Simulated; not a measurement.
**Cs₂LiFeC₆N₆: Fe-57 Mössbauer parameters**

Cell: a computed structure from the Materials Project (it need not be an observed phase).

Space group Fm-3m (No. 225); a = 10.6431 Å.

```
site  Wyckoff  site symmetry       x       y       z
  Cs       8c           -43m  0.2500  0.2500  0.2500
  Li       4b           m-3m  0.5000  0.5000  0.5000
  Fe       4a           m-3m  0.0000  0.0000  0.0000
   C      24e           4m.m  0.5000  0.1793  0.5000
   N      24e           4m.m  0.5000  0.2899  0.5000
```

One atom of each set is listed; the run and its k-mesh use a cell of 16 atoms with edges of 7.53, 7.53, 7.53 Å.

Level of theory: DFT, r2SCAN, plane waves and PAW, scalar-relativistic, collinear spin, 500 eV cutoff, Γ-centred 6×6×6 k-points, Fermi–Dirac smearing 0.05 eV. Start moments as typed (μB): 3 on each Fe, none on the rest.

Isomer shifts (against α-Fe) follow from the electron density at the nucleus, δ = α(ρ − ρ₀), with α = -0.330 mm s⁻¹ a₀³ and ρ₀ = 14889.24 a₀⁻³ from a line fitted to 9 measured compounds at this level of theory (rms miss 0.08 mm/s). ΔE_Q = ½eQV_zz(1 + η²/3)^½ with Q = 0.160 b for the 14.4 keV state. B_c is the Fermi-contact field along the atom's own moment; orbital and dipolar fields are not included.

(1) Where do the absorption lines lie when the magnetic splitting is averaged out (above the ordering temperature, with the gradients of this state)?

Results:

(1) Fe (1 atom a cell): δ = -0.27, |ΔE_Q| = 0.00 mm/s, a single line at -0.27 mm/s.

The largest force is 1.3 eV/Å, so the atoms aren't at the calculated equilibrium and relaxing them would move these values. The program didn't check the stability of this electronic state in full, so a lower one may lie near. Semilocal functionals can leave a metal where correlation in the d or f shell opens a gap in the real compound, and that would change the values at and beside Fe. The run lost most of its start moments on Fe; a state with other moments may lie lower. All moments are parallel here, as the start or the cell imposes; many such compounds order antiparallel, where fields and spin densities carried over to other atoms largely cancel. The magnetic order is the one that the run reached from its start moments, not necessarily the measured one. Shifts outside the range of the fitted compounds (-0.1 to 1.5 mm/s for Fe) are extrapolations. Semilocal functionals underestimate the core's spin polarisation, so contact fields of ionic iron come out too small in magnitude. On Fe B_c is a small difference of large parts, and can be wrong severalfold and even in sign.

The run took 7 min of wall time (6.9 min of CPU time) and 2.1 GiB at its peak, on 1 thread of Intel Xeon Platinum 8259CL CPU @ 2.50GHz (Skylake/Cascade Lake) (x86_64; 44 cores open to the job, memory cap 2.5 GiB, no GPU), a shared host with a load of 0.5 a core.
